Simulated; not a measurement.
HfS: the effect of functional

The system is HfS.

```
CELL_PARAMETERS angstrom
3.38520 0.00000 0.00000
-1.69260 2.93167 0.00000
0.00000 0.00000 3.42924
ATOMIC_POSITIONS crystal
Hf 0.00000 0.00000 0.00000
S 0.66667 0.33333 0.50000
```

The cell comes from a database or a generator and needn't be the stable form of this composition.

Alike in all runs:

| Property | Result |
| --- | --- |
| Program | unnamed code |
| Task | band structure |
| Potentials or basis | all-electron LAPW, scalar-relativistic |
| Basis error allowed | 0.001 eV/atom |
| k mesh | 9 × 9 × 8 |
| Occupations | fermi-dirac, width 0.05 eV |
| Spin | no spin polarisation |

| functional | cutoff | pressure (GPa) |
| --- | --- | --- |
| PBE | 241 eV (chosen from the basis error) | ? |
| LDA | 242 eV (chosen from the basis error) | -7.1 |
| PBEsol | 241 eV (chosen from the basis error) | -3.4 |

Q: What does the run with functional PBE give?

A: Pressure 2.3 GPa.

Wall time of the runs with 2 atoms in the input: PBEsol band structure, 36 s; LDA band structure, 41 s; PBE band structure, 45 s. They ran on one thread of Intel Xeon at 2.7 GHz. This isn't a like-for-like benchmark. The hosts were shared, and the program was a development build.
